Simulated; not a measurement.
**Single run: Ti3Hg**

Input:

```yaml
crystal:
  lattice:
    - [5.2302073, 0.0, 0.0]
    - [0.0, 5.2302073, 0.0]
    - [0.0, 0.0, 5.2302073]
  atoms:
    - { symbol: Ti, position: [0.25, 0.0, 0.5] }
    - { symbol: Ti, position: [0.5, 0.75, 0.0] }
    - { symbol: Ti, position: [0.75, 0.0, 0.5] }
    - { symbol: Ti, position: [0.5, 0.25, 0.0] }
    - { symbol: Ti, position: [0.0, 0.5, 0.75] }
    - { symbol: Ti, position: [0.0, 0.5, 0.25] }
    - { symbol: Hg, position: [0.0, 0.0, 0.0] }
    - { symbol: Hg, position: [0.5, 0.5, 0.5] }
  symmetry: { tolerance: 0.0003 }
kpoints:
  mp_grid: { grid: [4, 4, 4], shift: [0, 0, 0] }
magnetization:
  spin_polarized: false
scf:
  occupations: { method: tetrahedron }
hamiltonian:
  pseudopotentials: { kind: paw }
  xc: pbe
basis:
  ecutwfc: 420
output:
  forces: true
  stress: true
  eigenvalues: true
  write_density: true
  write_potential: true
  elf: true
  volumetric_format: npy
```

The command:

```bash
dft run input.yaml --threads 1 --pin off --max-ram 2560MiB --backend cpu --events-out ev --progress --plain --runs-dir out
```

Origin of the cell: a database entry, scaled a little.

Output (shortened):

```
Warning: output.forces, output.stress, relax.cell or npt_langevin: where a Kohn–Sham band that disperses or a degenerate level is filled in part under the method tetrahedron, the forces or th […]
band count auto-derived: 69 (N_el = 112.0; filled up to band 56; 68 by the electrons, moments and atoms)
Pseudopotentials: kind: paw
Pseudopotential: Ti, paw, valence charge 12, recommended cutoff 420 eV (normal), Ti.paw
Pseudopotential: Hg, paw, valence charge 20, recommended cutoff 420 eV (normal), Hg.paw
Functional definition: PBE
  exchange = pbe_x(kappa = kappa, mu = beta*pi^2/3)
  correlation = pbe_c(beta = beta)
Crystal: 8 atoms, lattice volume = 143.073 Å³
Basis set: ecut = 420 eV, 2801 PW (Γ), exchange–correlation on 72×72×72 points (8 copies of the dense FFT grid, shifted against one another)
Bands: 69, of which v1, the nominal top of the filled ones, is band 56 counted from 1 (55 counted from 0)
Symmetry: 48 space group operations
[… 6 lines left out …]
Initial density: superposition of atomic densities (neutral atoms: chi_scale 0, normalization atom), corrected by the library's trained network
Functional: x = pbe(κ = 0.804, μ = 0.219515), c = pbe(β = 0.066725)
SCF iter   1: F=—  HF=-42625.826777 eV  Δρ=4.53e-3  dr2=1.66e-2  defer=8
SCF iter   2: F=—  HF=-42625.829743 eV  Δρ=2.69e-3  dr2=6.05e-3  defer=52
SCF iter   3: F=—  HF=-42625.831172 eV  Δρ=5.49e-4  dr2=4.55e-4  defer=59
SCF iter   4: F=—  HF=-42625.831204 eV  Δρ=1.79e-4  dr2=3.75e-5  defer=59
SCF iter   5: F=—  HF=-42625.831310 eV  Δρ=5.99e-5  dr2=2.95e-6  defer=59
SCF iter   6: F=—  HF=-42625.831315 eV  Δρ=1.17e-5  dr2=1.13e-7  defer=59
SCF iter   7: F=-42625.831318 eV  HF=-42625.831318 eV  Δρ=1.90e-6  dr2=5.37e-9
SCF 1 converged in 7 iterations: F = -42625.831318 eV  dr2 = 5.37e-9
SCF converged after 7 iterations
Stability not checked: this state was not tested for a lower state beside it, because cold or Methfessel-Paxton smearing, or corrected tetrahedra, fill the levels in a way that the test cannot read (fill_not_monotonic; […]
Free energy (F): -42625.831318 eV
Harris-Foulkes:  -42625.831318 eV  (|F-HF|=2.55e-9)
Internal energy: -42625.822332 eV  (E = F + TS)
E sigma→0 (E₀):  -42625.831318 eV
Entropy (-TS):   -0.008987 eV (-1.123 meV/atom)
Fermi energy:    14.762418 eV
--- Per-component energies (eV) ---
  E_band       = -1637.376493
  E_kinetic    = 2840.430365
  E_local      = -9750.305847  (includes V_loc(G=0)·N_el)
  E_nonlocal   = 185.733032
  E_hartree    = 4123.264549
  E_xc         = -1029.569399
  E_vxc        = -1261.824859  (∫ρ·V_xc dr)
  E_paw        = -26168.126077  (= ΣΔE_a)
  E_vpaw       = -1897.943600  (= ΣTr[D̂ρ^β])
  E_aug_tail   = 0.002585  (compensation charges beyond the density's cutoff)
  E_ewald      = -12827.251539
  E_smearing   = -0.008987  (= −TS)
  Σ components = -42625.831318   (vs F -42625.831318, Δ=0.00e0)
--- Forces (eV/Å), atoms counted from 1 ---
  atom   1  Ti     0.000000    -0.000000     0.000000
  atom   2  Ti     0.000000    -0.000000    -0.000000
  atom   3  Ti    -0.000000     0.000000     0.000000
  atom   4  Ti    -0.000000     0.000000    -0.000000
  atom   5  Ti     0.000000    -0.000000     0.000000
  atom   6  Ti     0.000000    -0.000000     0.000000
  atom   7  Hg     0.000000     0.000000    -0.000000
  atom   8  Hg     0.000000    -0.000000    -0.000000
  max |Σ_I F_I| component: 1.04e-17 eV/Å
--- Stress (GPa, compression-positive) ---
       -2.285871      -0.000000       0.000000
        0.000000      -2.285871       0.000000
        0.000000      -0.000000      -2.285871
  P = ⅓ Tr σ = -2.2859 GPa (-22.859 kbar)
```

Caveats: forces and stress under tetrahedra may miss the slope of the energy; no moments, though an odd count or open d shells may carry them; no spin-orbit coupling, though heavy elements are present; the k mesh is coarse if the cell is a metal.

Time: 6 s of wall time on 1 CPU thread(s) of a shared host, from the program's own first density.
